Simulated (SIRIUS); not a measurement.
Nb:

```
Nb
1.0
    -1.66395    1.66395    1.66395
     1.66395   -1.66395    1.66395
     1.66395    1.66395   -1.66395
Nb
1
Direct
  0.00000 0.00000 0.00000
```

```yaml
Program: SIRIUS 7.12.0
Task: relaxation of cell and atoms
Functional: RPBE
Dispersion: D3(BJ)
Potentials_or_basis: PseudoDojo 0.4.1 PBE standard (scalar relativistic)
Cutoff: 1127 eV
Density_cutoff: 4507 eV
k_mesh: 8 × 8 × 8
Occupations: fermi-dirac, width 0.05 eV
Spin: no spin polarisation
```

At the start: pressure -44.4 GPa; volume 18.43 Å³/atom.

Q: Where does the relaxation end?

A: Over 4 steps the energy falls by 638.6 meV/atom and the volume is 14.57 Å³/atom (-20.9 %); space group Im-3m (No. 229, to 0.05 Å).

The path:
| step | energy change (eV) | largest force (eV/Å) | pressure (GPa) | volume (Å³) |
| --- | --- | --- | --- | --- |
| 1 | 0.0000 | 0.0000 | -44.41 | 18.43 |
| 2 | -0.6355 | 0.0000 | -4.35 | 14.80 |
| 3 | -0.6385 | 0.0000 | 0.78 | 14.53 |
| 4 | -0.6386 | 0.0000 | 0.01 | 14.57 |

Final structure:
```cif
data_structure
_symmetry_space_group_name_H-M 'P 1'
_symmetry_Int_Tables_number 1
_cell_length_a 2.6650
_cell_length_b 2.6650
_cell_length_c 2.6650
_cell_angle_alpha 109.471
_cell_angle_beta 109.471
_cell_angle_gamma 109.471
_cell_volume 14.57
loop_
_atom_site_label
_atom_site_type_symbol
_atom_site_fract_x
_atom_site_fract_y
_atom_site_fract_z
_atom_site_occupancy
Nb1 Nb 0.00000 0.00000 0.00000 1
```

Caveat: the volume moved by over 15 %; the potentials were made for another functional, which shifts forces and pressure; pairwise dispersion overbinds metals, which lowers pressure and volume.

The RPBE+D3(BJ) cell relaxation behind this needed 34 s of wall time on one thread of Intel Xeon Platinum 8488C (Sapphire Rapids). The host was shared with other jobs.
